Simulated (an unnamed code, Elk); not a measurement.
Ba: computed DOS

```
CELL_PARAMETERS angstrom
-2.50000 2.50000 2.50000
2.50000 -2.50000 2.50000
2.50000 2.50000 -2.50000
ATOMIC_POSITIONS crystal
Ba 0.00000 0.00000 0.00000
```

The conventional cell has a = 5.000 Å, b = 5.000 Å, c = 5.000 Å, α = 90.00°, β = 90.00°, γ = 90.00°. Ba (atom 1) is surrounded by 8 Ba at 4.33 Å.

Structure: COD 9008528, as refined from experiment and not relaxed.

No spin–orbit coupling, which matters for the heavy atoms here.

Computed with DFT, PBE, all-electron APW+lo, Dirac cores, scalar-relativistic bands (Elk 11.2.3 with local patches).

Numerical set-up: a Γ-centred 9×9×9 k mesh, Fermi–Dirac smearing of 0.0544 eV, R·Kmax = 8 on the mean sphere radius, lmax = 10, no spin polarisation; Elk's stock basis has no local orbital for empty d or f shells, so empty levels can lie too high; the unnamed code's LAPW agrees with Elk's plain run of this crystal in finding no gap (where the two part, Elk's levels and gaps are left out).

(1) Which of the resolved shells contributes most within 0.3 eV of the Fermi level?

(2) Tabulate the density of states.

## Answers

(1) Ba d, with 20 % of all states there; Ba p follows with 3 %.

(2) States per eV and cell, averaged over 0.6 eV, from -2.6 to 5.3 eV, with energies (bin centres) from the Fermi level; empty bins are left out. The partial columns, the largest 5 alone, are parts inside the muffin-tin spheres by angular momentum, or the part between the spheres (interstitial), summed over atoms of an element.
| E (eV) | total | interstitial | Ba d | Ba p | Ba s | Ba f |
| --- | --- | --- | --- | --- | --- | --- |
| -2.4 | 0.10 | 0.09 | 0.00 | 0.00 | 0.01 | 0.00 |
| -1.9 | 0.27 | 0.24 | 0.00 | 0.01 | 0.02 | 0.00 |
| -1.3 | 0.57 | 0.48 | 0.03 | 0.02 | 0.04 | 0.00 |
| -0.7 | 1.39 | 1.12 | 0.18 | 0.04 | 0.06 | 0.00 |
| -0.1 | 1.45 | 1.12 | 0.27 | 0.04 | 0.03 | 0.00 |
| 0.5 | 2.37 | 1.71 | 0.56 | 0.09 | 0.00 | 0.01 |
| 1.0 | 3.06 | 2.12 | 0.82 | 0.10 | 0.00 | 0.02 |
| 1.6 | 0.99 | 0.62 | 0.34 | 0.01 | 0.00 | 0.01 |
| 2.2 | 1.10 | 0.67 | 0.39 | 0.02 | 0.01 | 0.02 |
| 2.8 | 1.94 | 1.10 | 0.78 | 0.02 | 0.01 | 0.03 |
| 3.3 | 2.83 | 1.46 | 1.29 | 0.03 | 0.02 | 0.03 |
| 3.9 | 2.46 | 1.26 | 1.10 | 0.04 | 0.02 | 0.03 |
| 4.5 | 1.12 | 0.60 | 0.43 | 0.03 | 0.03 | 0.03 |
| 5.1 | 1.06 | 0.57 | 0.40 | 0.03 | 0.04 | 0.03 |

Wall-clock: unnamed code, 7.7 s on one thread (processor not recorded). Time covers all that its run computed. Some hosts were shared, and the unnamed code was a development build.
